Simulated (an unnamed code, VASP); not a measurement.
# Two plane-wave programs on NiO2

The input INCAR:

```
PREC = Accurate
ENCUT = 520
EDIFF = 1E-7
ISMEAR = 0
SIGMA = 0.1
LREAL = False
LASPH = True
NELM = 100
ALGO = Normal
ISIF = 2
LWAVE = False
LCHARG = True
GGA = PE
LELF = True
LVHAR = True
NBANDS = 18
```

KPOINTS

```
Automatic mesh
0
Gamma
  6 6 4
```

POSCAR

```
NiO2
1.0
    2.4377000000     -1.4070500000      0.0000000000
    2.4377000000      1.4070500000      0.0000000000
   -1.6073200000      0.0000000000      4.5253100000
Ni O
1 2
Direct
    0.0000000000      0.0000000000      0.0000000000
    0.7380000000      0.7380000000      0.2310000000
    0.2620000000      0.2620000000      0.7690000000
```

Input for the unnamed code:

```yaml
crystal:
  lattice:
    - [2.4377, -1.40705, 0.0]
    - [2.4377, 1.40705, 0.0]
    - [-1.60732, 0.0, 4.52531]
  atoms:
    - { symbol: Ni, position: [0.0, 0.0, 0.0] }
    - { symbol: O, position: [0.738, 0.738, 0.231] }
    - { symbol: O, position: [0.262, 0.262, 0.769] }
basis: {}
kpoints:
  mp_grid: { grid: [6, 6, 4] }
hamiltonian:
  xc: pbe
scf:
  occupations: { method: gaussian, width: 0.1 }
output:
  forces: true
  stress: true
  eigenvalues: true
```

Alike in both runs: task single point; functional PBE; k mesh 6 × 6 × 4; occupations gaussian, width 0.1 eV; no spin polarisation.

|  | VASP | unnamed code |
| --- | --- | --- |
| version | VASP 6.6.1 | unnamed code |
| potentials or method | VASP PAW PBE potentials, release 64 (Ni, O) | scalar-relativistic, plane waves, PAW |
| plane-wave cutoff (eV) | 520 | 420 |
| valence electrons in the cell | 22 | 30 |

VASP gave:

```
gap on the k mesh at the Fermi level (eV)       : 0.86
least direct gap on the mesh (eV)               : 1.13
pressure (GPa)                                  : -9.4
largest component of the traceless stress (GPa) : 4.94
rms of the force components (eV/Å)              : 0.797
```

Estimate the unnamed code's values.

gap on the k mesh at the Fermi level (eV): 0.89; least direct gap on the mesh (eV): 1.15; pressure (GPa): -10.0; largest component of the traceless stress (GPa): 4.85; rms of the force components (eV/Å): 0.835.

Atom by atom the forces differ by 0.038 eV/Å (rms over components). The two sets of potentials don't hold the same shells in valence.

Caveats: the k mesh is coarse (spacing up to 0.44 Å⁻¹), so the values aren't converged; forces of over 1 eV/Å show positions far from the minimum, so gaps and moduli don't describe the material at rest. A k mesh can miss the band edges. Expect the measured gap to be larger: semilocal functionals such as PBE lack the derivative discontinuity.

Cost of the runs:

- unnamed code: 3.7 s of wall time on 1 thread (processor not recorded), started by `dft run input.yaml --threads 1 --pin off --max-ram 1331MiB --backend cpu --events-out ev --progress --plain --runs-dir out`.

Each time is that of a single run on a host shared with other jobs, which can slow it. A run may also have computed things that aren't shown. The unnamed code was a development build. These times show the scale of the cost.
